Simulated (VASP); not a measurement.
The system is CuPd.

```
Pd Cu
1.0
     1.35458    0.78207    4.21895
    -1.35458    0.78207    4.21895
     0.00000   -1.56413    4.21895
Pd Cu
1 1
Direct
  0.50000 0.50000 0.50000
  0.00000 0.00000 0.00000
```

The cell comes from a database or a generator and needn't be the stable form of this composition.

```yaml
Program: VASP 6.6.1
Task: single point
Functional: PBEsol
Potentials_or_basis: VASP PAW PBE potentials, release 64 (Pd, Cu)
Cutoff: 520 eV
k_mesh: 11 × 11 × 11
Occupations: fermi-dirac, width 0.05 eV
Spin: no spin polarisation
```

On this cell: pressure -3.9 GPa; largest force under 0.003 eV/Å; band gap on the k mesh none (metal or under the smearing width).

The same run follows on a disturbed copy (atoms moved at random, drawn with an rms of 0.05 Å):

```
CELL_PARAMETERS angstrom
1.35458 0.78207 4.21895
-1.35458 0.78207 4.21895
0.00000 -1.56413 4.21895
ATOMIC_POSITIONS crystal
Pd 0.48155 0.52129 0.49373
Cu 0.01085 0.99249 0.99344
```

Problem. What changes?

Solution. The energy (extrapolated to zero smearing) moves by +3.0 meV/atom; pressure -3.8 GPa; largest force 0.153 eV/Å; band gap on the k mesh none (metal or under the smearing width).

Forces on the atoms (eV/Å):
```
Pd   0.152  0.002  0.008
Cu  -0.152 -0.002 -0.008
```

Stress tensor (GPa, compression positive):
```
-4.29  0.00  0.00
 0.00 -4.25 -0.18
 0.00 -0.18 -2.79
```

Caveats: the PAW data sets were made with another functional, which shifts forces and pressure a little.

Run times: of two timed runs behind this (PBEsol single point; inputs of 2 atoms), the shorter took 64 s of wall time and the longer 5.5 min, on one MPI rank of Intel Xeon 6975P-C (Granite Rapids). Launch command: `mpirun -np 1 vasp_std > vasp.out`. The hosts were shared with other jobs, which can slow a run.
